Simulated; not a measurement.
CdTe: K on a Cd site

Level of theory: PBEsol, collinear spin where a state has unpaired electrons to hold, scalar-relativistic; plane waves to 420 eV (PAW set soft_2), k-mesh 2×2×2 shifted by half a step.

The relaxed host crystal (Kohn–Sham gap 0.65 eV over the whole zone):

```cif
data_structure
_symmetry_space_group_name_H-M 'P 1'
_symmetry_Int_Tables_number 1
_cell_length_a 4.5899
_cell_length_b 4.5899
_cell_length_c 4.5899
_cell_angle_alpha 60.000
_cell_angle_beta 60.000
_cell_angle_gamma 60.000
_cell_volume 68.37
loop_
_atom_site_label
_atom_site_type_symbol
_atom_site_fract_x
_atom_site_fract_y
_atom_site_fract_z
_atom_site_occupancy
Cd1 Cd 0.00000 0.00000 0.00000 1
Te1 Te 0.25000 0.25000 0.25000 1
```

Supercell of 32 atoms, rows of the matrix [[1,-3,1],[-3,1,1],[1,1,-3]] times the cell vectors; K on a Cd site at (0.000, 0.000, 0.000) in fractions of the cell above. Atoms are relaxed at the host's cell; charged cells sit in a uniform background.

**Question.** How does the lattice relax around the defect, and where do the electrons go?

**Answer.** Distances from the K atom (Å), by shell of the perfect crystal:

```
shell  perfect crystal  charge 0  charge -1
 4 Te             2.81      3.19       3.15
```

```json
{"charge": "0", "moment of the cell (μB)": "1.00", "moment on K (μB)": "0.01", "gap of the cell on the mesh (eV)": "0.00", "carriers": "in a band of the host or near its edge"}
{"charge": "-1", "moment of the cell (μB)": "0.00", "moment on K (μB)": "0.00", "gap of the cell on the mesh (eV)": "2.08", "carriers": "none in the bands"}
```

On this mesh the host's own supercell has a gap of 2.28 eV.

**Question.** What do these numbers say about the valence and the carriers?

**Answer.** At charge 0 a carrier lies in a band of the host or at its edge (levels aligned by the semicore states), so it isn't shown to be bound to the defect (semilocal functionals spread carriers too far and can miss a bound one), and no level is taken from that state.

No formation energy is given for the neutral state, since the neutral cell holds a carrier in a band.

No transition between neighbouring charges can be given. Lowest charge for a Fermi level at mid gap: -1, at the conduction band bottom: -1 (among the charges 0, -1). With the Fermi level at the valence band top the state -1 costs 0.85 eV, and 0.53 eV with the Fermi level at mid gap, which lies 0.32 eV above the valence band top; atoms are taken from and to the elements' standard states.

Caveats: semilocal functionals make gaps too small, which shifts levels too; small supercell, so energies and levels can be off by tenths of an eV; the atoms kept the symmetry of the start, so a distorted state could lie lower; the program doubts the potential alignment, as is usual in cells this small.

Time and hardware: 6 of the runs behind this needed 2 s to 5.6 min of wall time each (median 20 s), on 8 threads of Arm Neoverse V1. For example: PBEsol cell relaxation (2 atoms), 4 s; PBEsol phonon run, 13 s; PBEsol single point (32 atoms), 27 s; PBEsol relaxation (2 runs, 32 atoms), 69 s to 5.6 min each. Launch command: `dft run input.yaml --threads 8 --pin off --max-ram 16384MiB --backend cpu --events-out ev --progress --plain --runs-dir out`. The times give a sense of scale, and aren't a controlled comparison. The machines were shared with other jobs. The program was a development build.
